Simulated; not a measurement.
**InPt: what symmetry allows forces and stress to be**

```
In Pt
1.0
     1.63422    0.94352    4.21055
    -1.63422    0.94352    4.21055
     0.00000   -1.88704    4.21055
In Pt
1 1
Direct
  0.50462 0.50462 0.50462
  0.99538 0.99538 0.99538
```

Computed with an electronic-structure code, DFT PBE, scalar-relativistic, plane waves, PAW.

Plane waves to 420 eV, a k mesh through Γ of 15×15×15 on the computed 2-atom cell and Gaussian smearing (0.10 eV); no spin polarisation.

This distorted cell has space group R3m, with 6 operations.

Problem. Without a calculation: in which directions can each atom feel a force?

Solution. A force must be left unchanged by every operation that keeps its atom in place, so it lies in the space that those operations leave fixed. Atoms that the group maps onto each other feel forces of one size.
| atom | site symmetry | operations at the site | equivalent to atom | allowed force (Cartesian) |
| --- | --- | --- | --- | --- |
| In1 | 3m | 6 | 1 | along (0.00, 0.00, 1.00) |
| Pt2 | 3m | 6 | 2 | along (0.00, 0.00, 1.00) |

That leaves 2 independent force components of 6, tied by 1 condition that the forces sum to zero, so 1 remains. A relaxation in this cell that keeps the symmetry moves the atoms in these directions alone.

Problem. And the stress tensor?

Solution. It must be invariant under the point group, which leaves 2 independent components: yz, xz, xy vanish; xx = yy.

Problem. Do the computed values obey this?

Solution. Yes. Forces (eV/Å):
```
In1  0.000  0.000 -0.843
Pt2  0.000  0.000  0.843
```

Stress (GPa, compression positive, xx yy zz yz xz xy): -2.31 -2.31 -0.33 0.00 0.00 0.00. The program imposes the same operations on density, forces and stress, so this confirms the analysis and is no independent test of the calculation.

Spin–orbit coupling is left out, which can shift energies with elements as heavy as these.

Timing: the PBE single point behind this (2 atoms in its input) needed 36 s on one thread (processor not recorded). The command was `dft run input.yaml --threads 1 --pin off --max-ram 1331MiB --backend cpu --events-out ev --progress --plain --runs-dir out`. The program was a development build.
